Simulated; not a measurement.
**C with a defect (N on a C site): a single-point run**

Wanted: field gradients for C with a defect (N on a C site).

The COD entry's cell or inner coordinates are ideal or old and differ from later refinements, so a difference from it is no clean test against experiment.

Program: an electronic-structure code. Level of theory: Kohn-Sham DFT, with the functional, basis and potentials that each input names (as first typed). These are calculated values, not measurements.

## (1) The starting structure

The structure is trigonal, space group P3m1 (No. 156). The conventional cell has a = 7.410 Å, b = 7.410 Å, c = 6.790 Å, α = 90.00°, β = 90.00°, γ = 120.00°. Around N (site symmetry 3m) lie 3 C at 1.43 Å. C (site symmetry 1) has 3 C at 1.43 Å as nearest neighbours. Around C (site symmetry 3m) lie 3 C at 1.43 Å. Only part of the 14 independent sites is listed.

Structure file:

```cif
data_structure
_symmetry_space_group_name_H-M 'P3m1'
_symmetry_Int_Tables_number 156
_cell_length_a 7.4100
_cell_length_b 7.4100
_cell_length_c 6.7900
_cell_angle_alpha 90.000
_cell_angle_beta 90.000
_cell_angle_gamma 120.000
_cell_volume 322.88
loop_
_atom_site_label
_atom_site_type_symbol
_atom_site_symmetry_multiplicity
_atom_site_Wyckoff_symbol
_atom_site_fract_x
_atom_site_fract_y
_atom_site_fract_z
_atom_site_occupancy
N1 N 1 a 0.00000 0.00000 0.00000 1
C1 C 6 e 0.00000 0.33333 0.00000 1
C2 C 1 b 0.33333 0.66667 0.00000 1
C3 C 1 c 0.66667 0.33333 0.00000 1
C4 C 1 a 0.00000 0.00000 0.50000 1
C5 C 6 e 0.00000 0.33333 0.50000 1
C6 C 1 b 0.33333 0.66667 0.50000 1
C7 C 1 c 0.66667 0.33333 0.50000 1
C8 C 3 d 0.11111 0.22222 0.00500 1
C9 C 3 d 0.11111 0.55556 0.00500 1
C10 C 3 d 0.44444 0.22222 0.00500 1
C11 C 3 d 0.22222 0.11111 0.50500 1
C12 C 3 d 0.22222 0.44444 0.50500 1
C13 C 3 d 0.55556 0.11111 0.50500 1
```

## (2) Input and run

input.yaml reads:

```yaml
crystal:
  lattice:
    - [7.41, 0.0, 0.0]
    - [-3.705, 6.4172482419, 0.0]
    - [0.0, 0.0, 6.79]
  atoms:
    - { symbol: "N", position: [0.0, 0.0, 0.0], spin: 1.0 }
    - { symbol: C, position: [0.0, 0.3333333333, 0.0] }
    - { symbol: C, position: [0.0, 0.6666666667, 0.0] }
    - { symbol: C, position: [0.3333333333, 0.0, 0.0] }
    - { symbol: C, position: [0.3333333333, 0.3333333333, 0.0] }
    - { symbol: C, position: [0.3333333333, 0.6666666667, 0.0] }
    - { symbol: C, position: [0.6666666667, 0.0, 0.0] }
    - { symbol: C, position: [0.6666666667, 0.3333333333, 0.0] }
    - { symbol: C, position: [0.6666666667, 0.6666666667, 0.0] }
    - { symbol: C, position: [0.0, 0.0, 0.5] }
    - { symbol: C, position: [0.0, 0.3333333333, 0.5] }
    - { symbol: C, position: [0.0, 0.6666666667, 0.5] }
    - { symbol: C, position: [0.3333333333, 0.0, 0.5] }
    - { symbol: C, position: [0.3333333333, 0.3333333333, 0.5] }
    - { symbol: C, position: [0.3333333333, 0.6666666667, 0.5] }
    - { symbol: C, position: [0.6666666667, 0.0, 0.5] }
    - { symbol: C, position: [0.6666666667, 0.3333333333, 0.5] }
    - { symbol: C, position: [0.6666666667, 0.6666666667, 0.5] }
    - { symbol: C, position: [0.1111111111, 0.2222222222, 0.005] }
    - { symbol: C, position: [0.1111111111, 0.5555555556, 0.005] }
    - { symbol: C, position: [0.1111111111, 0.8888888889, 0.005] }
    - { symbol: C, position: [0.4444444444, 0.2222222222, 0.005] }
    - { symbol: C, position: [0.4444444444, 0.5555555556, 0.005] }
    - { symbol: C, position: [0.4444444444, 0.8888888889, 0.005] }
    - { symbol: C, position: [0.7777777778, 0.2222222222, 0.005] }
    - { symbol: C, position: [0.7777777778, 0.5555555556, 0.005] }
    - { symbol: C, position: [0.7777777778, 0.8888888889, 0.005] }
    - { symbol: C, position: [0.2222222222, 0.1111111111, 0.505] }
    - { symbol: C, position: [0.2222222222, 0.4444444444, 0.505] }
    - { symbol: C, position: [0.2222222222, 0.7777777778, 0.505] }
    - { symbol: C, position: [0.5555555556, 0.1111111111, 0.505] }
    - { symbol: C, position: [0.5555555556, 0.4444444444, 0.505] }
    - { symbol: C, position: [0.5555555556, 0.7777777778, 0.505] }
    - { symbol: C, position: [0.8888888889, 0.1111111111, 0.505] }
    - { symbol: C, position: [0.8888888889, 0.4444444444, 0.505] }
    - { symbol: C, position: [0.8888888889, 0.7777777778, 0.505] }
magnetization:
  spin_polarized: true
kpoints:
  mp_grid: { grid: [3, 3, 3] }
scf:
  occupations: { method: fermi_dirac, width: 0.01 }
  max_iter: 100
hamiltonian:
  xc: pbe
  pseudopotentials: { kind: paw }
  hubbard: { sites: [{ species: "N", l: p, u_eff: 20.0 }] }
output:
  forces: true
  stress: true
  populations: true
  efg:
    quadrupole_moments_barn: { "N": 0.02044 }
    contact_densities: true
```

The run is started by

```bash
dft run input.yaml --threads 1 --pin off --max-ram 3072MiB --backend cpu --events-out ev --progress --plain --runs-dir out
```

Output:

```text
Warning: RAYON_NUM_THREADS=1 ignored (pool sized by the plan → 1); use --threads N
N: projections on atomic orbitals take those of the free atom [He] 2s2 2p3, of charge +0.00 (hamiltonian.pseudopotentials.projection_atoms); the dataset's partial waves leave at most 9.3e-9 of an orbital's norm unspanned inside its sphere
C: projections on atomic orbitals take those of the free atom [He] 2s2 2p2, of charge +0.00 (hamiltonian.pseudopotentials.projection_atoms); the dataset's partial waves leave at most 3.7e-9 of an orbital's norm unspanned inside its sphere
Engine: dft, aarch64-unknown-linux-gnu
Pseudopotentials: kind: paw
Pseudopotential: N, paw, valence charge 5, recommended cutoff 420 eV (normal), N.paw
Pseudopotential: C, paw, valence charge 4, recommended cutoff 420 eV (normal), C.paw
Functional definition: PBE
  parameter kappa = 0.804
  parameter beta = 0.06672455060314922
  exchange = pbe_x(kappa = kappa, mu = beta*pi^2/3)
  correlation = pbe_c(beta = beta)
Crystal: 36 atoms, lattice volume = 322.877 Å³
Basis set: ecut = 420 eV, 6299 PW (Γ), exchange–correlation on 100×100×96 points (8 copies of the dense FFT grid, shifted against one another)
Bands: 109, of which v1, the nominal top of the filled ones, is band 73 counted from 1 (72 counted from 0)
Symmetry: 6 space group operations
Space group: P3m1 (ITA 156), of the structure as read, at distance tolerance 6.9e-5 Å
Magnetic group: BNS 156.49 (UNI 1279), of the structure as read, at distance tolerance 6.9e-5 Å
k-points: 7 of 27 (time reversal used)
Non-local potential: N, projectors of the file, l = 0: 2, l = 1: 2, l = 2: 1
Non-local potential: C, projectors of the file, l = 0: 2, l = 1: 2, l = 2: 1
PAW form: soft (Blöchl's): semilocal exchange-correlation on the pseudo side does not see the compensation charge
PAW one-centre angular grid: N, 110 points (default); XC on 64 Gauss nodes
PAW one-centre angular grid: C, 110 points (default); XC on 64 Gauss nodes
Starting moments: Σ|m| = 1 μB on 1 of 36 sites
Initial wavefunctions: pseudopotential atomic-orbital guess
Functional: x = pbe(κ = 0.804, μ = 0.2195149727645171), c = pbe(β = 0.06672455060314922)
SCF iter   1: F=—  HF=-9169.841549 eV  |F-HF|=—  |Δ(HF+E_count)|=         —  Δρ=6.54e-2 (↑6.46e-2 ↓6.54e-2)  dr2=5.39e1  dr2_m=2.07e-1  M=0.178 μB ∫|m|=1.555 μB  β_m=1.00  ethr=3.10e-3  ⟨swp⟩=6.5  Hψ=6800  notcnv=0  defer=197
preconditioner: auto → Kerker (q_TF=auto, 2.388 Å⁻¹)  [metal: Δε(μ)=0.031 eV  Ē_g=16.225 eV  σ=0.010 eV  W_gap=0.46  n_scr=70 (ndim 8)  ℏωp=24.9 eV  f_vac=0.000  D(μ)=4.52/eV (n_scr^D=20)]
spin=Collinear: Kerker preconditioning applied to the charge; magnetization (m = ρ↑ − ρ↓) channel mixes plain (no charge-response kernel on spin).
SCF iter   2: F=—  HF=-9162.603035 eV  |F-HF|=—  |Δ(HF+E_count)|=    7.24e0  Δρ=4.77e-2 (↑4.77e-2 ↓4.77e-2)  dr2=3.14e1  dr2_m=1.65e-2  M=0.186 μB ∫|m|=1.829 μB  β_m=1.00  ethr=3.10e-3  ⟨swp⟩=2.4  Hψ=2707  notcnv=0  defer=400
preconditioner: auto → Resta (q_TF=auto, 2.388 Å⁻¹)  ε∞=3.4  [insulator: Δε(μ)=0.065 eV  Ē_g=16.147 eV  σ=0.010 eV  W_gap=0.51  n_scr=70 (ndim 8)  ℏωp=24.9 eV  f_vac=0.000  D(μ)=3.94/eV (n_scr^D=20)  ε∞_Penn≈3.4]
spin=Collinear: Resta preconditioning applied to the charge; magnetization (m = ρ↑ − ρ↓) channel mixes plain (no charge-response kernel on spin).
[... 20 lines left out ...]
spin-set hold released at iteration 21 (site moments' squared step at or under half its running peak, from the soft ceiling on): the magnetisation degrees of freedom join the quasi-Newton model from the next iteration; the mixer history was flushed
[... 15 lines left out ...]
iter 35 did not close the SCF: its close was put off for a magnetic moment that had not settled (scf_convergence_deferred on its scf_iter line)
SCF iter  35: F=-9152.680157 eV  HF=-9152.680157 eV  |F-HF|=1.36e-9  |Δ(HF+E_count)|=   1.80e-9  Δρ=4.74e-7 (↑4.74e-7 ↓2.51e-7)  dr2=1.93e-9  dr2_m=2.81e-10  M=0.533 μB ∫|m|=0.904 μB  β_m=0.96  ethr=1.03e-11  ⟨swp⟩=1.1  Hψ=3706  notcnv=0
[... 116 lines left out ...]
  atom  22  C  V_zz =    +2.062550   η = 0.0373   by run symmetry: allowed
            electrostatic potential = -412.386468 V   contact ρ = 866.987440 e/Å³   contact ρ_s (e/Å³): all electrons +0.054045, valence +0.119374
  atom  23  C  V_zz =    +1.892722   η = 0.1240   by run symmetry: allowed
            electrostatic potential = -412.383443 V   contact ρ = 866.935753 e/Å³   contact ρ_s (e/Å³): all electrons +0.016084, valence +0.030982
  atom  24  C  V_zz =    +1.892722   η = 0.1240   by run symmetry: allowed
            electrostatic potential = -412.383443 V   contact ρ = 866.935753 e/Å³   contact ρ_s (e/Å³): all electrons +0.016084, valence +0.030982
  atom  25  C  V_zz =    +2.062550   η = 0.0373   by run symmetry: allowed
            electrostatic potential = -412.386468 V   contact ρ = 866.987440 e/Å³   contact ρ_s (e/Å³): all electrons +0.054045, valence +0.119374
  atom  26  C  V_zz =    +2.062550   η = 0.0373   by run symmetry: allowed
            electrostatic potential = -412.386468 V   contact ρ = 866.987440 e/Å³   contact ρ_s (e/Å³): all electrons +0.054045, valence +0.119374
  atom  27  C  V_zz =    -2.583184   η = 0.1066   by run symmetry: allowed
            electrostatic potential = -411.093474 V   contact ρ = 866.704078 e/Å³   contact ρ_s (e/Å³): all electrons +0.041065, valence +0.097602
  atom  28  C  V_zz =    +2.036219   η = 0.0101   by run symmetry: allowed
            electrostatic potential = -412.793148 V   contact ρ = 866.979780 e/Å³   contact ρ_s (e/Å³): all electrons -0.012447, valence -0.019581
  atom  29  C  V_zz =    +2.029103   η = 0.0035   by run symmetry: allowed
            electrostatic potential = -412.791822 V   contact ρ = 866.980180 e/Å³   contact ρ_s (e/Å³): all electrons -0.011352, valence -0.018574
  atom  30  C  V_zz =    +2.029103   η = 0.0035   by run symmetry: allowed
            electrostatic potential = -412.791822 V   contact ρ = 866.980180 e/Å³   contact ρ_s (e/Å³): all electrons -0.011352, valence -0.018574
  atom  31  C  V_zz =    +2.031964   η = 0.0027   by run symmetry: allowed
            electrostatic potential = -412.788347 V   contact ρ = 866.979933 e/Å³   contact ρ_s (e/Å³): all electrons -0.011806, valence -0.019039
  atom  32  C  V_zz =    +2.031964   η = 0.0027   by run symmetry: allowed
            electrostatic potential = -412.788347 V   contact ρ = 866.979933 e/Å³   contact ρ_s (e/Å³): all electrons -0.011806, valence -0.019039
  atom  33  C  V_zz =    +2.029103   η = 0.0035   by run symmetry: allowed
            electrostatic potential = -412.791822 V   contact ρ = 866.980180 e/Å³   contact ρ_s (e/Å³): all electrons -0.011352, valence -0.018574
  atom  34  C  V_zz =    +2.036219   η = 0.0101   by run symmetry: allowed
            electrostatic potential = -412.793148 V   contact ρ = 866.979780 e/Å³   contact ρ_s (e/Å³): all electrons -0.012447, valence -0.019581
  atom  35  C  V_zz =    +2.031964   η = 0.0027   by run symmetry: allowed
            electrostatic potential = -412.788347 V   contact ρ = 866.979933 e/Å³   contact ρ_s (e/Å³): all electrons -0.011806, valence -0.019039
  atom  36  C  V_zz =    +2.036219   η = 0.0101   by run symmetry: allowed
            electrostatic potential = -412.793148 V   contact ρ = 866.979780 e/Å³   contact ρ_s (e/Å³): all electrons -0.012447, valence -0.019581
--- Band table (eV; the first three rows and the last of 14) ---
[... 4 lines left out ...]
Occupation matrices written to <dir>
--- Löwdin populations: 36 sites ---
  site symbol       q [e]    m [muB]
     0      N      5.2571     0.0421
     1      C      3.9687    -0.0202
     2      C      3.9687    -0.0202
     3      C      3.9687    -0.0202
     4      C      3.9687    -0.0202
     5      C      3.9539    -0.0130
     6      C      3.9687    -0.0202
     7      C      3.9632    -0.0272
     8      C      3.9687    -0.0202
     9      C      3.9621     0.0241
    10      C      3.9633     0.0110
    11      C      3.9633     0.0110
    12      C      3.9633     0.0110
    13      C      3.9633     0.0110
    14      C      3.9635     0.0230
    15      C      3.9633     0.0110
    16      C      3.9643     0.0226
    17      C      3.9633     0.0110
    18      C      3.8229     0.0784
    19      C      3.9644     0.0228
    20      C      3.8229     0.0784
    21      C      3.9625     0.1010
    22      C      3.9644     0.0228
    23      C      3.9644     0.0228
    24      C      3.9625     0.1010
    25      C      3.9625     0.1010
    26      C      3.8229     0.0784
    27      C      3.9801    -0.0112
    28      C      3.9800    -0.0111
    29      C      3.9800    -0.0111
    30      C      3.9813    -0.0112
    31      C      3.9813    -0.0112
    32      C      3.9800    -0.0111
    33      C      3.9801    -0.0112
    34      C      3.9813    -0.0112
    35      C      3.9801    -0.0112
  spilling = 0.008759 (of n_electrons = 145.000000)
```

It took 2.8 min on 1 thread of Arm Neoverse V2, shared host; peak memory 0.92 GiB.

## (3) Can this be trusted?

The run converged and reported no error, with warnings (filled band counts differ across k points). That alone doesn't make the input a sound one.

In the input, hamiltonian.hubbard.sites is [{species: N, l: p, u_eff: 20.0}]. The U is far outside the few eV that correlated shells need; it reshapes the shell's occupations.

To check: delete hamiltonian.hubbard.sites.

## (4) Second run, to compare

Level of this run: DFT, PBE, plane-wave PAW, default files, scalar-relativistic.

Other changes include scf.max_iter.

Edit input.yaml of step 2 so:

```diff
@@ -48,3 +48,2 @@
   occupations: { method: fermi_dirac, width: 0.01 }
-  max_iter: 100
 hamiltonian:
@@ -52,3 +51,2 @@
   pseudopotentials: { kind: paw }
-  hubbard: { sites: [{ species: "N", l: p, u_eff: 20.0 }] }
 output:
```

The run is started by

```bash
dft run input.yaml --threads 1 --pin off --max-ram 3072MiB --backend cpu --events-out ev --progress --plain --runs-dir out
```

Excerpt of the output:

```text
[...]
Basis set: ecut = 420 eV, 6299 PW (Γ), exchange–correlation on 100×100×96 points (8 copies of the dense FFT grid, shifted against one another)
[...]
Magnetic group: BNS 156.49 (UNI 1279), of the structure as read, at distance tolerance 6.9e-5 Å
k-points: 7 of 27 (time reversal used)
[...]
SCF iter   1: F=—  HF=-9184.721803 eV  |F-HF|=—  |Δ(HF+E_count)|=         —  Δρ=6.65e-2 (↑6.65e-2 ↓6.41e-2)  dr2=5.32e1  dr2_m=3.62e-1  M=0.110 μB ∫|m|=0.359 μB  β_m=0.30  ethr=3.10e-3  ⟨swp⟩=7.0  Hψ=7113  notcnv=0  defer=155
preconditioner: auto → Resta (q_TF=auto, 2.388 Å⁻¹)  ε∞=3.4  [insulator: Δε(μ)=0.894 eV  Ē_g=16.190 eV  σ=0.010 eV  W_gap=0.59  n_scr=70 (ndim 8)  ℏωp=24.9 eV  f_vac=0.000  D(μ)=6.87/eV (n_scr^D=46)  ε∞_Penn≈3.4]
[...]
SCF iter   2: F=—  HF=-9174.587685 eV  |F-HF|=—  |Δ(HF+E_count)|=    1.01e1  Δρ=4.53e-2 (↑4.52e-2 ↓4.53e-2)  dr2=2.43e1  dr2_m=2.03e-1  M=0.111 μB ∫|m|=0.260 μB  β_m=0.30  ethr=3.10e-3  ⟨swp⟩=2.0  Hψ=2827  notcnv=0  defer=368
[...]
SCF iter  15: F=—  HF=-9165.334073 eV  |F-HF|=—  |Δ(HF+E_count)|=   6.38e-9  Δρ=7.44e-7 (↑5.47e-7 ↓7.44e-7)  dr2=2.75e-9  dr2_m=6.34e-10  M=0.216 μB ∫|m|=0.264 μB  β_m=0.86  ethr=6.90e-11  ⟨swp⟩=4.3  Hψ=4169  notcnv=0
SCF iter  16: F=-9165.334073 eV  HF=-9165.334073 eV  |F-HF|=4.78e-10  |Δ(HF+E_count)|=  7.75e-10  Δρ=3.38e-7 (↑3.38e-7 ↓2.57e-7)  dr2=8.63e-10  dr2_m=8.97e-11  M=0.216 μB ∫|m|=0.264 μB  ethr=1.90e-12  ⟨swp⟩=3.0  Hψ=3134  notcnv=0
[...]
SCF converged after 16 iterations
Magnetization: 0.2155 μB (72.6078 up, 72.3922 down)
[...]
Free energy (F): -9165.334073 eV
[...]
E sigma→0 (E₀):  -9165.333485 eV
[...]
Fermi energy:    7.423606 eV
[...]
  P = ⅓ Tr σ = -1.9001 GPa (-19.001 kbar)
[...]
```

It took 99 s on 1 thread of Arm Neoverse V2, shared host; peak memory 0.8 GiB.

Like atoms gathered into sites: 10 of 14, those nearest the defect, the farthest of each element and the two largest gradients.

| site | atoms | distance from the defect (Å) | V_zz (10²¹ V/m²) | η | C_Q (MHz) |
| --- | --- | --- | --- | --- | --- |
| N | 1 | 0.00 | -5.47 | 0.00 | -2.71 (¹⁴N) |
| C19 | 19, 21, 27 | 1.43 | -2.51 | 0.60 | – |
| C2 | 2, 3, 4, 5, … | 2.47 | 1.84 | 0.36 | – |
| C22 | 22, 25, 26 | 2.85 | 2.08 | 0.05 | – |
| C10 | 10 | 3.40 | 2.15 | 0.00 | – |
| C28 | 28, 34, 36 | 3.65 | 2.03 | 0.00 | – |
| C20 | 20, 23, 24 | 3.77 | 1.84 | 0.16 | – |
| C11 | 11, 12, 13, 14, … | 4.20 | 2.25 | 0.01 | – |
| C6 | 6 | 4.28 | 2.37 | 0.00 | – |
| C15 | 15 | 5.46 | 2.20 | 0.00 | – |

V_zz is the principal component of the electric field gradient with the largest magnitude, η = (V_xx − V_yy)/V_zz and C_Q = eQV_zz/h. Quadrupole moments are those of Pyykkö's year-2017 table. A dash under C_Q marks elements without a common quadrupolar isotope.

| run | ending | energy change | pressure (GPa) | abs. moment (μB) | force (eV/Å) | cycles | time |
| --- | --- | --- | --- | --- | --- | --- | --- |
| first try | converged | +351.5 meV/atom (U changed: no physical gain or loss) | -1.5 | 0.90 | 1.03 | 36 | 2.8 min |
| second try | converged | 0 | -1.9 | 0.26 | 0.72 | 16 | 99 s |

## (5) What came out

```
                           quantity                     value
                          first try  converged, 36 SCF cycles
                 fault in the input              unphysical U
                         second try  converged, 16 SCF cycles
energy (zero set by the potentials)             -9165.3341 eV
                           pressure                 -1.90 GPa
                    absolute moment                   0.26 μB
                      largest force                0.716 eV/Å
               largest V_zz in size     5.47 × 10²¹ V/m² at N
```

Both runs converge, but their results differ; on mending, the pressure goes from -1.5 to -1.9 GPa, the absolute moment goes from 0.90 to 0.26 μB, the largest force goes from 1.03 to 0.72 eV/Å. Only the second answers the question as it was meant. The largest force in the second run is 0.716 eV/Å, so the atoms are not at their relaxed places.
